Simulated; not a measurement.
**ZrPbO3: the band gap up the ladder of functionals**

An exercise on one series of results from a longer session: the logs are not shown, and one member is left open.

Code: an electronic-structure code. PAW datasets, plane waves. (Simulation; spin polarisation is off.)

## The structure to begin with

The cell was relaxed beforehand with r2SCAN.

Space group Pm-3m (No. 221), cubic; conventional cell a = 4.160 Å, 14.39 Å³ an atom. Zr has 6 O at 2.08 Å; Pb has 12 O at 2.94 Å; O has 2 Zr at 2.08 Å and 4 Pb at 2.94 Å.

Structure file:

```
CELL_PARAMETERS angstrom
4.15953 0.00000 0.00000
0.00000 4.15953 0.00000
0.00000 0.00000 4.15953
ATOMIC_POSITIONS crystal
Zr 0.00000 0.00000 0.00000
Pb 0.50000 0.50000 0.50000
O 0.50000 0.00000 0.00000
O 0.00000 0.00000 0.50000
O 0.00000 0.50000 0.00000
```

The first run:

File input.yaml:

```yaml
crystal:
  lattice:
    - [4.1595311333, 0.0, 0.0]
    - [0.0, 4.1595311333, 0.0]
    - [0.0, 0.0, 4.1595311333]
  atoms:
    - { symbol: Zr, position: [0.0, 0.0, 0.0] }
    - { symbol: Pb, position: [0.5, 0.5, 0.5] }
    - { symbol: O, position: [0.5, 0.0, 0.0] }
    - { symbol: O, position: [0.0, 0.0, 0.5] }
    - { symbol: O, position: [0.0, 0.5, 0.0] }
kpoints:
  mp_grid: { grid: [6, 6, 6] }
  band_path:
    path:
      - [[0.0, 0.0, 0.0], [-1.025616850096e-50, 0.5, 4.007032375061e-52], [0.5, 0.5, -1.077959392087e-34], [0.0, 0.0, 0.0], [0.5, 0.5, 0.5], [-1.025616850096e-50, 0.5, 4.007032375061e-52]]
      - [[0.5, 0.5, 0.5], [0.5, 0.5, -1.077959392087e-34]]
    npoints: 10
hamiltonian:
  xc: pbe
scf:
  occupations: { method: fermi_dirac, width: 0.02 }
  n_extra_bands: 5
output:
  forces: true
  stress: true
  eigenvalues: true
  write_density: true
  write_potential: true
  elf: true
  volumetric_format: npy
```

Run with:

```
dft run input.yaml --threads 4 --pin off --max-ram 6451MiB --backend cpu --events-out ev --progress --plain --runs-dir out
```

Among the steps run: Band structure with PBE; r2SCAN; HSE06 at the same geometry; Single point with PBE+SOC; PBE0 at the same geometry.

One table of the session follows, with a row left open; its other results are not shown here.

| level | gap (eV) |
| --- | --- |
| PBE | ? |
| r2SCAN | 2.85 |
| HSE06 | 3.48 |
| PBE+SOC | 2.06 |
| PBE0 | 4.15 |

Q: Estimate the row for PBE from the others.

The run gave: gap (eV): 2.39. In the column «gap (eV)» it lies between PBE+SOC (2.06) and r2SCAN (2.85).

Meshes: PBE 6×6×6, r2SCAN 6×6×6, HSE06 4×4×4, PBE+SOC 6×6×6, PBE0 4×4×4

PBE reaches 69 % of the HSE06 value, and r2SCAN 82 %. PBE0 lies 0.67 eV above HSE06, which differs from it by screening the long-range exchange. The levels disagree on whether the gap is direct.

To keep in mind: Warnings in the runs' records: stress exchange threshold loose, stress scf threshold loose.

Time and hardware: 5 timed runs behind this (inputs of 5 atoms) needed 1.4 to 28 s of wall time each (median 5.5 s), on 4 threads of Arm Neoverse V2. Among them: PBE band structure, 1.4 s; r2SCAN single point, 1.9 s; PBE0 single point, 28 s; HSE06 single point, 28 s. This isn't a like-for-like benchmark. The hosts were shared, and the program was a development build.
